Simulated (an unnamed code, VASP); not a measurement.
# BaO2: VASP beside the unnamed code

File INCAR:

```
PREC = Accurate
ENCUT = 520
EDIFF = 1E-7
ISMEAR = -1
SIGMA = 0.05
LREAL = False
LASPH = True
NELM = 80
ALGO = Normal
ISIF = 2
LWAVE = False
LCHARG = False
GGA = PS
NBANDS = 18
```

The input KPOINTS:

```
regular mesh
0
Gamma
  10 10 10
```

POSCAR

```
BaO2
1.0
   -1.9133884463      1.9133884463      3.4117463495
    1.9133884463     -1.9133884463      3.4117463495
    1.9133884463      1.9133884463     -3.4117463495
Ba O
1 2
Direct
    0.0000000000      0.0000000000      0.0000000000
    0.6093000000      0.6093000000      0.0000000000
    0.3907000000      0.3907000000      0.0000000000
```

Contents of input.yaml:

```yaml
crystal:
  lattice:
    - [-1.9133884463, 1.9133884463, 3.4117463495]
    - [1.9133884463, -1.9133884463, 3.4117463495]
    - [1.9133884463, 1.9133884463, -3.4117463495]
  atoms:
    - { symbol: Ba, position: [0.0, 0.0, 0.0] }
    - { symbol: O, position: [0.6093, 0.6093, 0.0] }
    - { symbol: O, position: [0.3907, 0.3907, 0.0] }
hamiltonian:
  xc: pbesol
  pseudopotentials: { kind: paw }
kpoints:
  mp_grid: { grid: [10, 10, 10] }
scf:
  occupations: { method: fermi_dirac, width: 0.05 }
output:
  forces: true
  stress: true
  eigenvalues: true
```

Change from the starting cell: volume scaled by 1.02.

Alike in both runs: task single point; functional PBEsol; k mesh 10 × 10 × 10; occupations fermi-dirac, width 0.05 eV; no spin polarisation.

|  | VASP | unnamed code |
| --- | --- | --- |
| version | VASP 6.6.1 | unnamed code |
| potentials or method | VASP PAW PBE potentials, release 64 (Ba_sv, O) | unnamed-code PAW |
| plane-wave cutoff (eV) | 520 | 420 |
| valence electrons in the cell | 22 | 22 |

The unnamed code gave:

- gap on the k mesh at the Fermi level (eV): 2.14
- least direct gap on the mesh (eV): 2.14
- pressure (GPa): -3.3
- largest component of the traceless stress (GPa): 0.73
- rms of the force components (eV/Å): 0.204

Q: Which values does VASP return?

A: gap on the k mesh at the Fermi level (eV): 2.03; least direct gap on the mesh (eV): 2.03; pressure (GPa): -1.2; largest component of the traceless stress (GPa): 0.09; rms of the force components (eV/Å): 0.101.

Atom by atom the forces differ by 0.103 eV/Å (rms over components). With one functional, cell and mesh, what is left measures potentials, basis and numerics.

Caveats: spin-orbit coupling is left out, which moves the levels of the heavy elements; the PAW data sets were made with another functional, which shifts forces and pressure a little (VASP); the pressure holds a Pulay correction of +0.5 GPa for the finite cutoff (unnamed code); the PAW data sets come from PBE, with cores solved anew for the run's functional, which leaves a small shift of forces and pressure (unnamed code). A k mesh can miss the band edges.

Run times:

|  | VASP | unnamed code |
| --- | --- | --- |
| wall time | not given | 2.5 s |
| run on | 1 core | 2 threads |
| processor | Intel Xeon Platinum 8488C (Sapphire Rapids) | AMD EPYC 7R43 (Zen 3) |
| launch command | `mpirun -np 1 vasp_std > vasp.out` | `dft run input.yaml --threads 2 --pin off --max-ram 5632MiB --backend cpu --events-out ev --progress --plain --runs-dir out` |

Each run was timed once on a host shared with other jobs, which can slow it. A time includes anything else that the run computed. The unnamed code was a development build. These times show the scale of the cost.
